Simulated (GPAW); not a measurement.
# GeSe (Fm-3m) in GPAW: single point with PBE

Aim: the single point of GeSe with PBE.

Program: GPAW 26.7.0. These are calculated values, not measurements. Logs are shortened: lines on timing, memory, paths and dates and some standing lists are left out, and cuts for length are marked. The log counts tension as positive stress, the text compression.

### 1 The structure

Symmetry: Fm-3m, No. 225, cubic system. Conventional cell: a = 5.617 Å, b = 5.617 Å, c = 5.617 Å, α = 90.00°, β = 90.00°, γ = 90.00°. Around Se (site symmetry m-3m) lie 6 Ge at 2.81 Å. Ge (site symmetry m-3m) has 6 Se at 2.81 Å as nearest neighbours.

Measurements of this composition are mostly on another form, of space group No. 62.

### 2 Single point, PBE

Input file run.py:

```python
from ase import Atoms
from ase.dft.bandgap import bandgap
from ase.io import write
from ase.units import GPa
from gpaw import GPAW, PW

atoms = Atoms(['Se', 'Ge'],
              cell=[[0.0, 2.8084536552, 2.8084536552],
                    [2.8084536552, 0.0, 2.8084536552],
                    [2.8084536552, 2.8084536552, 0.0]],
              scaled_positions=[[0.5, 0.5, 0.5],
                                [0.0, 0.0, 0.0]],
              pbc=True)

calc = GPAW(mode=PW(500),
            xc='PBE',
            kpts={'size': (7, 7, 7), 'gamma': True},
            occupations={'name': 'fermi-dirac', 'width': 0.05},
            nbands=13,
            maxiter=120,
            txt='gpaw.txt')
atoms.calc = calc
energy = atoms.get_potential_energy()
forces = atoms.get_forces()
stress = atoms.get_stress()
calc.write('gs.gpw')
write('result.traj', atoms)
print(f'Energy: {energy:.6f} eV')
print('Forces (eV/A):')
print(forces.round(4))
print('Stress (GPa):', (stress / GPa).round(3))
print('Fermi level:', round(calc.get_fermi_level(), 4), 'eV')
print(f'Gap: {bandgap(calc)[0]:.4f} eV, direct: {bandgap(calc, direct=True)[0]:.4f} eV')
```

Potentials or basis: GPAW PAW data sets (gpaw-data 1.2.1), pw.

Command:

```console
$ OMP_NUM_THREADS=1 python run.py
```

gpaw.txt:

```text
__  _  _
 | _ |_)|_||  |
 |__||  | ||/\| - 26.7.0

Input parameters:
  mode=PW(ecut=500.0),
  kpts=MonkhorstPack(size=(7, 7, 7), gamma=True),
  maxiter=120,
  nbands=13,
  occupations=Occupations(name='fermi-dirac', width=0.05),
  xc=XC(name='PBE')

Diagonalizing LCAO Hamiltonian
Converting LCAO to pw mode

                Se

       Ge

Atoms  # Å, Bohr magnetons
|   | symbol |        x |        y |        z |    initial magnetic moments |
|---|--------|----------|----------|----------|-----------------------------|
| 0 |     Se | 2.808454 | 2.808454 | 2.808454 | ( 0.0000,  0.0000,  0.0000) |
| 1 |     Ge | 0.000000 | 0.000000 | 0.000000 | ( 0.0000,  0.0000,  0.0000) |

Unit cell  # Å
| periodic |        x |        y |        z |  lengths |    angles |
|----------|----------|----------|----------|----------|-----------|
|      yes | 0.000000 | 2.808454 | 2.808454 | 3.971753 | 60.000000 |
|      yes | 2.808454 | 0.000000 | 2.808454 | 3.971753 | 60.000000 |
|      yes | 2.808454 | 2.808454 | 0.000000 | 3.971753 | 60.000000 |

Number of symmetries: 48
Symmetry operations  # r_c * U_cc + t_c -> r_c
|    | kind |            matrix            |
|----|------|------------------------------|
|  0 |  σ   |  1, 0, 0,  1, 0,-1,  1,-1, 0 |
|  1 |  C2  |  1, 0, 0,  1,-1, 0,  1, 0,-1 |
|  2 |  E   |  1, 0, 0,  0, 1, 0,  0, 0, 1 |
|  3 |  σ   |  1, 0, 0,  0, 0, 1,  0, 1, 0 |
|  4 |  C4  |  1, 0,-1,  1, 0, 0,  1,-1, 0 |
|  5 |  S6  |  1, 0,-1,  1,-1, 0,  1, 0, 0 |
|  6 |  σ   |  1, 0,-1,  0, 1,-1,  0, 0,-1 |
|  7 |  C3  |  1, 0,-1,  0, 0,-1,  0, 1,-1 |
|  8 |  S6  |  1,-1, 0,  1, 0, 0,  1, 0,-1 |
|  9 |  C4  |  1,-1, 0,  1, 0,-1,  1, 0, 0 |
| 10 |  C3  |  1,-1, 0,  0,-1, 1,  0,-1, 0 |
| 11 |  σ   |  1,-1, 0,  0,-1, 0,  0,-1, 1 |
| 12 |  σ   |  0, 1, 0,  1, 0, 0,  0, 0, 1 |
| 13 |  C4  |  0, 1, 0,  0, 1,-1, -1, 1, 0 |
| 14 |  C3  |  0, 1, 0,  0, 0, 1,  1, 0, 0 |
| 15 |  S6  |  0, 1, 0, -1, 1, 0,  0, 1,-1 |
| 16 |  C2  |  0, 1,-1,  1, 0,-1,  0, 0,-1 |
| 17 |  σ   |  0, 1,-1,  0, 1, 0, -1, 1, 0 |
| 18 |  S4  |  0, 1,-1,  0, 0,-1,  1, 0,-1 |
| 19 |  C4  |  0, 1,-1, -1, 1, 0,  0, 1, 0 |
| 20 |  C3  |  0, 0, 1,  1, 0, 0,  0, 1, 0 |
| 21 |  σ   |  0, 0, 1,  0, 1, 0,  1, 0, 0 |
| 22 |  S6  |  0, 0, 1,  0,-1, 1, -1, 0, 1 |
| 23 |  C4  |  0, 0, 1, -1, 0, 1,  0,-1, 1 |
| 24 |  S4  |  0, 0,-1,  1, 0,-1,  0, 1,-1 |
| 25 |  C3  |  0, 0,-1,  0, 1,-1,  1, 0,-1 |
| 26 |  C2  |  0, 0,-1,  0,-1, 0, -1, 0, 0 |
| 27 |  S6  |  0, 0,-1, -1, 0, 0,  0,-1, 0 |
| 28 |  S4  |  0,-1, 1,  1,-1, 0,  0,-1, 0 |
| 29 |  C4  |  0,-1, 1,  0, 0, 1, -1, 0, 1 |
| 30 |  C2  |  0,-1, 1,  0,-1, 0,  1,-1, 0 |
| 31 |  σ   |  0,-1, 1, -1, 0, 1,  0, 0, 1 |
| 32 |  C3  |  0,-1, 0,  1,-1, 0,  0,-1, 1 |
| 33 |  S6  |  0,-1, 0,  0, 0,-1, -1, 0, 0 |
| 34 |  S4  |  0,-1, 0,  0,-1, 1,  1,-1, 0 |
| 35 |  C2  |  0,-1, 0, -1, 0, 0,  0, 0,-1 |
| 36 |  C2  | -1, 1, 0,  0, 1, 0,  0, 1,-1 |
| 37 |  S6  | -1, 1, 0,  0, 1,-1,  0, 1, 0 |
| 38 |  S4  | -1, 1, 0, -1, 0, 1, -1, 0, 0 |
| 39 |  C3  | -1, 1, 0, -1, 0, 0, -1, 0, 1 |
| 40 |  S6  | -1, 0, 1,  0, 0, 1,  0,-1, 1 |
| 41 |  C2  | -1, 0, 1,  0,-1, 1,  0, 0, 1 |
| 42 |  C3  | -1, 0, 1, -1, 1, 0, -1, 0, 0 |
| 43 |  S4  | -1, 0, 1, -1, 0, 0, -1, 1, 0 |
| 44 |  C2  | -1, 0, 0,  0, 0,-1,  0,-1, 0 |
| 45 |  i   | -1, 0, 0,  0,-1, 0,  0, 0,-1 |
| 46 |  σ   | -1, 0, 0, -1, 1, 0, -1, 0, 1 |
| 47 |  C2  | -1, 0, 0, -1, 0, 1, -1, 1, 0 |

BZ-sampling:
  Number of BZ points: 343
  Number of IBZ points: 20

  Monkhorst-Pack size: [7, 7, 7]
  Monkhorst-Pack shift: [0, 0, 0]

K-points  # in reciprocal-cell coordinates
|     |                                coordinates |     weight |
|-----|--------------------------------------------|------------|
|   0 | (  0.00000000,   0.00000000,   0.00000000) | 0.00291545 |
|   1 | (  0.14285714,   0.14285714,   0.00000000) | 0.01749271 |
|   2 | (  0.14285714,   0.14285714,   0.14285714) | 0.02332362 |
|   3 | (  0.28571429,   0.14285714,   0.14285714) | 0.03498542 |
|   4 | (  0.28571429,   0.28571429,   0.00000000) | 0.01749271 |
|   5 | (  0.28571429,   0.28571429,   0.14285714) | 0.06997085 |
|   6 | (  0.28571429,   0.28571429,   0.28571429) | 0.02332362 |
|   7 | (  0.42857143,  -0.28571429,  -0.28571429) | 0.03498542 |
|   8 | (  0.42857143,   0.28571429,  -0.42857143) | 0.13994169 |
|   9 | (  0.42857143,   0.28571429,  -0.28571429) | 0.06997085 |
| ... |                                            |            |
|  19 | (  0.42857143,   0.42857143,   0.42857143) | 0.02332362 |

Plane wave coefficients: 1139
Cutoff: 500.0 eV

Spin-components: 1 (collinear spins)
Bands:           13
Projectors:      10
Spin-degeneracy: 2
Datatype:        complex128

Parallelization:
  kpt:    1
  domain: 1
  band:   1

Density:
  Valence electrons: 10.0
  Components: 1
  Grid points: [21 21 21]
  Charge: 0.0  # |e|

Potential:
  Grid points: [21 21 21]

species:
  Se:
    name:    Selenium
    Z:       34.0
    valence: 6
    core:    28
    charge:  0.0  # [|e|]
    compensation charges:
      type: gauss
      rc: 0.27  # [Å]
      lmax: 2
    cutoffs:
      filter: 1.77  # [Å]
      core: 2.67  # [Å]
    projectors
    | kind |    occ | energy [eV] | rcut [Å] |
    |------|--------|-------------|----------|
    |   4s |  2.000 |     -17.277 |    0.847 |
    |   4p |  4.000 |      -6.512 |    1.005 |
    |    s |        |       9.935 |    0.847 |
    |    p |        |      20.699 |    1.005 |
    |    d |        |       0.000 |    0.847 |

    Using partial waves for Se as LCAO basis

  Ge:
    name:    Germanium
    Z:       32.0
    valence: 4
    core:    28
    charge:  0.0  # [|e|]
    compensation charges:
      type: gauss
      rc: 0.32  # [Å]
      lmax: 2
    cutoffs:
      filter: 1.77  # [Å]
      core: 3.42  # [Å]
    projectors
    | kind |    occ | energy [eV] | rcut [Å] |
    |------|--------|-------------|----------|
    |   4s |  2.000 |     -11.726 |    1.005 |
    |   4p |  2.000 |      -3.896 |    1.005 |
    |    s |        |      15.485 |    1.005 |
    |    p |        |      23.315 |    1.005 |
    |    d |        |       0.000 |    1.005 |

    Using partial waves for Ge as LCAO basis

Reference energy: -123201.169983  # eV

eigensolver:
  PPCG
  Converge bands: occupied
  niter=2

density mixing:
  MSR1-Mixer
  Pratt-step length: 0.05
  Maximum mixing coefficient: 0.75
  Old densities: 10
  SVD Regularization: 0.005
  Good broyden scale: 1.0
  Trust region scale: 1.0
  Backstep threshold: 4.0
  History deletion threshold: 6.0
  Fourier metric: weight=20.0, sigma=0.015

occupation numbers:
  Fermi-Dirac:
    width: 0.0500  # eV

poisson solver:
  ecut: 4000.0  # eV

xc functional:
  name: PBE with 2 nearest neighbor stencil

convergence criteria:
- Maximum [total energy] change in last 3 cyles: 0.0005 eV / valence electron
- Maximum integral of absolute [dens]ity change: 0.0001 electrons / valence electron
- Maximum integral of absolute [eigenst]ate change: 4e-08 eV^2 / valence electron
maximum number of iterations: 120

SCF iterations
|iter     | |      energy | eigst |  dens |
|---------|-|-------------|-------|-------|
|iter:   1| |   -8.525362 | -0.62 |       |
|iter:   2| |   -8.506637 | -2.86 | -1.13 |
|iter:   3| |   -8.446683 | -2.68 | -1.18 |
|iter:   4| |   -8.448373 | -4.31 | -1.79 |
|iter:   5| |   -8.448739c| -4.80 | -2.18 |
|iter:   6| |   -8.448739c| -6.18 | -3.20 |
|iter:   7| |   -8.448739c| -7.55c| -3.96 |
|iter:   8| |   -8.448739c| -7.62c| -4.49c|

Converged in 8 steps
Energy contributions relative to reference atoms: (reference = -123201.169983)

Energy contributions:
  Kinetic:          12.682512
  Coulomb:         -12.753744
  Zero:             -0.030436
  External:          0.000000
  Xc:               -8.347065
  Entropy:          -0.000015
  Spinorbit:         0.000000
  ----------------------------
  Free energy:      -8.448747
  Extrapolated:     -8.448739

dipole moment: (-18.451923, -18.451923, -18.451923)  # |e|*Ang

Fermi level: 6.991
Eigenvalues  # (at kpt = [0.000, 0.000, 0.000])
| band index |      eig [eV] | occ [0-2] |
|------------|---------------|-----------|
|          0 |        -8.053 |     2.000 |
|          1 |         1.383 |     2.000 |
|          2 |         4.539 |     2.000 |
|          3 |         4.539 |     2.000 |
|          4 |         4.539 |     2.000 |
|          5 |        10.948 |     0.000 |
|          6 |        10.948 |     0.000 |
|          7 |        10.948 |     0.000 |
|          8 |        12.852 |     0.000 |
|          9 |        12.852 |     0.000 |
|         10 |        12.852 |     0.000 |
|         11 |        15.216 |     0.000 |
|         12 |        15.216 |     0.000 |

Gap: 0.831 eV
Transition (v -> c):
  (s=0, k=19, n=4, [0.43, 0.43, 0.43]) -> (s=0, k=19, n=5, [0.43, 0.43, 0.43])
No difference between direct/indirect transitions

Forces  # eV/Ang
|       x |        y |        z |
|---------|----------|----------|
| 0.00000 | -0.00000 | -0.00000 |  # Se   0
| 0.00000 |  0.00000 | -0.00000 |  # Ge   1

Stress tensor  # eV/Ang^3
|         x |         y |         z |
|-----------|-----------|-----------|
| -0.006986 |  0.000000 |  0.000000 |
|  0.000000 | -0.006986 | -0.000000 |
|  0.000000 | -0.000000 | -0.006986 |

# Writing to gs.gpw (mode='')
```

Wall time 6 s (1 thread of AMD EPYC 7B13 (Zen 3), shared host); peak memory 0.14 GiB.

Results:

```yaml
Free_energy: -8.4487 eV
Pressure: 1.1 GPa
```

Caveat: the cutoff is short for stress and forces, so pressures can be off by a GPa or more; this odd mesh misses L, where the gap lies, so gap, dielectric constants and Born charges aren't listed.
